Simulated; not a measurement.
The cell is COD entry 1523503, as deposited and not checked against the literature; nothing was relaxed.

Input and log of a run on ZrOs: DFT, PBE, all-electron LAPW, scalar-relativistic.

```yaml
crystal:
  lattice:
    - [3.263, 0.0, 0.0]
    - [0.0, 3.263, 0.0]
    - [0.0, 0.0, 3.263]
  atoms:
    - { symbol: Zr, position: [0.5, 0.5, 0.5] }
    - { symbol: Os, position: [0.0, 0.0, 0.0] }
kpoints:
  mp_grid: { grid: [13, 13, 13] }
  band_path:
    path:
      - [0.0, 0.0, 0.0]
      - [0.0, 0.5, 0.0]
      - [0.5, 0.5, 0.0]
      - [0.0, 0.0, 0.0]
      - [0.5, 0.5, 0.5]
      - [0.0, 0.5, 0.0]
      - [0.5, 0.5, 0.5]
      - [0.5, 0.5, 0.0]
    npoints: 8
scf:
  occupations: { method: fermi_dirac, width: 0.05 }
hamiltonian:
  xc: pbe
  pseudopotentials: { kind: all_electron, lapw: { basis_error: 0.0005 } }
output:
  forces: true
  stress: true
  eigenvalues: true
  fatbands: true
  populations: true
  dos: { projected: true, de: 0.2, e_range: [-14, 8] }
```

The log:

```
Zr: projections on atomic orbitals take those of the free atom 1s2 2s2 2p6 3s2 3p6 3d10 4s2 4p6 4d2 5s2, of charge +0.00 (hamiltonian.pseudopotentials.projection_atoms)
Os: projections on atomic orbitals take those of the free atom 1s2 2s2 2p6 3s2 3p6 3d10 4s2 4p6 4d10 4f14 5s2 5p6 5d6 6s2, of charge +0.00 (hamiltonian.pseudopotentials.projection_atoms)
LAPW: plane waves up to 8.148 Å⁻¹, error target 5.0e-4 eV per atom; small_component_spin mean_spin; Zr in spheres of 1.360 Å, 30 of its electrons in bands, Dirac shells []; Os in spheres of 1.466 Å, 40 of its electrons in bands, Dirac shells []
Engine: dft
Pseudopotentials: kind: all_electron
Pseudopotential: Zr, LAPW, valence charge 30, Koelling and Harmon's equation, gaussian nucleus
Pseudopotential: Os, LAPW, valence charge 40, Koelling and Harmon's equation, gaussian nucleus
Functional definition: PBE
  parameter kappa = 0.804
  parameter beta = 0.06672455060314922
  exchange = pbe_x(kappa = kappa, mu = beta*pi^2/3)
  correlation = pbe_c(beta = beta)
Crystal: 2 atoms, lattice volume = 34.742 Å³
Basis set: ecut = 252.92684068958516 eV, 305 PW (Γ), exchange–correlation at level 2
Bands: 42, of which v1, the nominal top of the filled ones, is band 35 counted from 1 (34 counted from 0)
Symmetry: 48 space group operations
Space group: Pm-3m (ITA 221), of the structure as read, at distance tolerance 3.3e-5 Å
k-points: 84 of 2197
Non-local potential: Zr, projectors of the file, none
Non-local potential: Os, projectors of the file, none
Initial density: superposition of atomic densities (chi_scale 0.1, normalization cell, long waves kept (reshape's long-wave potential 0.00 eV rms))
Initial wavefunctions: plane waves of lowest kinetic energy (no species holds an atomic orbital)
Functional: x = pbe(κ = 0.804, μ = 0.2195149727645171), c = pbe(β = 0.06672455060314922)
iter 1 solved again at ethr=4.82e-4 eV; its pass at ethr=1.00e-1 eV (dr2=3.38e-1 eV) is discarded
SCF iter   1: F=—  HF=-567354.337752 eV  |F-HF|=—  |Δ(HF+E_count)|=         —  Δρ=2.76e-2  dr2=3.38e-1  ethr=4.82e-4  ⟨swp⟩=2.5  Hψ=21645  notcnv=0
preconditioner: auto → Kerker (q_TF=auto, 3.066 Å⁻¹)  [metal: Δε(μ)=0.099 eV  Ē_g=15.373 eV  σ=0.050 eV  W_gap=0.40  n_scr=18 (ndim 8)  ℏωp=26.7 eV  f_vac=0.000  D(μ)=0.48/eV (n_scr^D=0)]
SCF iter   2: F=—  HF=-567354.154016 eV  |F-HF|=—  |Δ(HF+E_count)|=   1.84e-1  Δρ=2.02e-2  dr2=2.56e-1  ethr=4.82e-4  ⟨swp⟩=2.0  Hψ=11151  notcnv=0
SCF iter   3: F=—  HF=-567354.153990 eV  |F-HF|=—  |Δ(HF+E_count)|=   2.61e-5  Δρ=1.08e-2  dr2=3.39e-2  ethr=3.65e-4  ⟨swp⟩=2.0  Hψ=10574  notcnv=0
SCF iter   4: F=—  HF=-567354.108289 eV  |F-HF|=—  |Δ(HF+E_count)|=   4.57e-2  Δρ=8.75e-3  dr2=5.24e-2  ethr=4.84e-5  ⟨swp⟩=2.0  Hψ=10734  notcnv=0
SCF iter   5: F=—  HF=-567354.105524 eV  |F-HF|=—  |Δ(HF+E_count)|=         —  Δρ=2.44e-3  dr2=3.45e-3  ethr=4.84e-5  ⟨swp⟩=2.0  Hψ=9764  notcnv=0
the basis was enlarged: its passes take 759.6 KiB over the memory plan, 1 of 1 planned eigensolver slots
iter 6 solved again at ethr=4.72e-7 eV; its pass at ethr=4.93e-6 eV (dr2=3.30e-4 eV) is discarded
SCF iter   6: F=—  HF=-567354.105432 eV  |F-HF|=—  |Δ(HF+E_count)|=   9.17e-5  Δρ=9.54e-4  dr2=3.30e-4  ethr=4.72e-7  ⟨swp⟩=2.0  Hψ=17820  notcnv=0
SCF iter   7: F=—  HF=-567354.105388 eV  |F-HF|=—  |Δ(HF+E_count)|=   4.35e-5  Δρ=5.70e-4  dr2=1.68e-4  ethr=4.71e-7  ⟨swp⟩=2.0  Hψ=10583  notcnv=0
SCF iter   8: F=—  HF=-567354.105368 eV  |F-HF|=—  |Δ(HF+E_count)|=   2.04e-5  Δρ=2.29e-4  dr2=2.36e-5  ethr=2.40e-7  ⟨swp⟩=2.0  Hψ=10583  notcnv=0
SCF iter   9: F=—  HF=-567354.105368 eV  |F-HF|=—  |Δ(HF+E_count)|=   2.30e-7  Δρ=3.25e-5  dr2=2.98e-7  ethr=3.37e-8  ⟨swp⟩=2.0  Hψ=10582  notcnv=0
SCF iter  10: F=-567354.105368 eV  HF=-567354.105368 eV  |F-HF|=8.27e-9  |Δ(HF+E_count)|=   6.87e-8  Δρ=1.12e-5  dr2=4.09e-8  ethr=4.26e-10  ⟨swp⟩=2.0  Hψ=10585  notcnv=0
SCF 1 converged in 10 iterations: F = -567354.105368 eV  dr2 = 4.09e-8
NSCF: frozen V_eff on 57 k-points
SCF converged after 10 iterations
Free energy (F): -567354.105368 eV
Harris-Foulkes:  -567354.105368 eV  (|F-HF|=8.27e-9)
Internal energy: -567354.100379 eV  (E = F + TS)
E sigma→0 (E₀):  -567354.102874 eV
Entropy (-TS):   -0.004988 eV (-2.494 meV/atom)
Fermi energy:    23.770529 eV
--- Per-component energies (eV) ---
  E_band       = -6748.789889
  E_kinetic    = 630464.877036
  E_xc         = -12371.228307
  E_electrostatic = -1185447.749108  (all electrons and nuclei)
  E_smearing   = -0.004988  (= −TS)
  E_closure    = 0.000000  (closes the sum)
  E_atoms      = -567334.722843  (free atoms, spherical and without spin; not in F)
  Σ components = -567354.105368   (vs F -567354.105368, Δ=0.00e0)
  Basis errors (estimates in eV, not in F): energy 1.2e-4 per atom: plane waves 1.0e-4 (5.3e-5 summed), levels above the bands 5.1e-73, relativity 4.0e-8, radial functions 2.0e-5, core shells 7.3e-8; eigenvalues (radial functions only) 9.2e-7; not estimated: angular momenta, meshes, grids; target (lapw.basis_error) 5.0e-4; muffin-tin radii Zr 1.360 Å, Os 1.466 Å
--- Forces (eV/Å), atoms counted from 1 ---
  atom   1  Zr    -0.00000000     0.00000000    -0.00000000
  atom   2  Os    -0.00000000    -0.00000000    -0.00000000
  max |Σ_I F_I| component: 2.50e-30 eV/Å
--- Stress (GPa, compression-positive) ---
        3.841377      -0.000000       0.000000
       -0.000000       3.841377       0.000000
        0.000000       0.000000       3.841377
  P = ⅓ Tr σ = 3.8414 GPa (38.414 kbar)
--- Band table (eV; the first three rows and the last of 84) ---
  k-point 0: bands = ["-374.8111", "-287.6926", "-287.6926", "-287.6926", "-243.2557", "-243.2557", "-243.1771", "-243.1771", "-243.1771", "-144.8574", "-144.8574", "-144.8490", "-144.8490", "-144.8490", "-62.1497", "-24.9746", "-22.7943", "-22.7943", "-22.7943", "-22.7504", "-22.7504", "-22.7504", "-22.6953", "-21.5651", "-21.5651", "-21.5651", "-2.8372", "-2.8372", "-2.8372", "15.7991", "18.5832", "18.5832", "22.1739", "22.1739", "22.1739", "25.9175", "25.9175", "28.9542", "28.9542", "28.9542", "31.8135", "31.8135"]
  k-point 1: bands = ["-374.8111", "-287.6926", "-287.6926", "-287.6926", "-243.2557", "-243.2557", "-243.1771", "-243.1771", "-243.1771", "-144.8574", "-144.8574", "-144.8490", "-144.8490", "-144.8490", "-62.1496", "-24.9736", "-22.7944", "-22.7943", "-22.7943", "-22.7504", "-22.7504", "-22.7504", "-22.6954", "-21.5678", "-21.5646", "-21.5646", "-2.8687", "-2.8364", "-2.8364", "15.9294", "18.6436", "18.6871", "22.1579", "22.1579", "22.2141", "25.7466", "25.9751", "28.4091", "28.4091", "28.8542", "31.4100", "32.4946"]
  k-point 2: bands = ["-374.8111", "-287.6926", "-287.6926", "-287.6926", "-243.2557", "-243.2557", "-243.1771", "-243.1771", "-243.1771", "-144.8574", "-144.8574", "-144.8490", "-144.8490", "-144.8490", "-62.1492", "-24.9709", "-22.7946", "-22.7943", "-22.7943", "-22.7505", "-22.7504", "-22.7504", "-22.6954", "-21.5752", "-21.5632", "-21.5632", "-2.9549", "-2.8342", "-2.8342", "16.3084", "18.8223", "18.9790", "22.1192", "22.1192", "22.3304", "25.2778", "26.1177", "27.4249", "27.4249", "28.5769", "30.4735", "33.8857"]
  k-point 83: bands = ["-374.8111", "-287.6926", "-287.6926", "-287.6926", "-243.2557", "-243.2557", "-243.1771", "-243.1771", "-243.1771", "-144.8574", "-144.8574", "-144.8490", "-144.8490", "-144.8490", "-62.1430", "-24.8576", "-22.7956", "-22.7956", "-22.7956", "-22.7498", "-22.7498", "-22.7498", "-22.6945", "-21.6278", "-21.6276", "-21.6276", "-3.2331", "-3.2331", "-3.2308", "20.6710", "20.8337", "20.8337", "21.6376", "21.6389", "21.6389", "24.4403", "24.4403", "27.9732", "28.9092", "28.9092", "33.8299", "34.5113"]
--- Löwdin populations: 2 sites ---
  site symbol       q [e]
     0     Zr     39.8764
     1     Os     75.9098
  spilling = 0.001843 (of n_electrons = 116.000000)
```

Run time: the run behind this (2 atoms in its input) took 59 s (wall time) on one thread (processor not recorded). The program was a development build.
